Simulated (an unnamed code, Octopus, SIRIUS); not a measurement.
## CaCl2: 3 runs at one level of theory

```
Ca Cl
1.0
     6.40524    0.00000    0.00000
     0.00000    6.40524    0.00000
     0.00000    0.00000    4.18433
Ca Cl
2 4
Cartesian
  0.0000 0.0000 0.0000
  3.2026 3.2026 2.0922
  1.2605 5.1447 2.0922
  1.9421 1.9421 0.0000
  5.1447 1.2605 2.0922
  4.4631 4.4631 0.0000
```

The cell comes from a database or a generator and needn't be the stable form of this composition.

Alike in all runs: task single point; functional PBEsol; k mesh 4 × 4 × 7; occupations fermi-dirac, width 0.05 eV; no spin polarisation; no spin-orbit coupling.

```csv
program and potentials,plane-wave cutoff (eV),notes,largest force (eV/Å)
"Octopus, pseudodojo_pbesol (PseudoDojo 0.4, PBEsol)",-,-,0.054
"unnamed code, all-electron LAPW, scalar-relativistic",-,-,0.054
"SIRIUS, all-electron FP-LAPW, apw+lo standard",-,-,?
```

Task: Estimate from the other rows what the run with SIRIUS, all-electron FP-LAPW, apw+lo standard gave.

Result: Largest force 0.053 eV/Å. The other rows, which needn't bracket it: largest force 0.054.
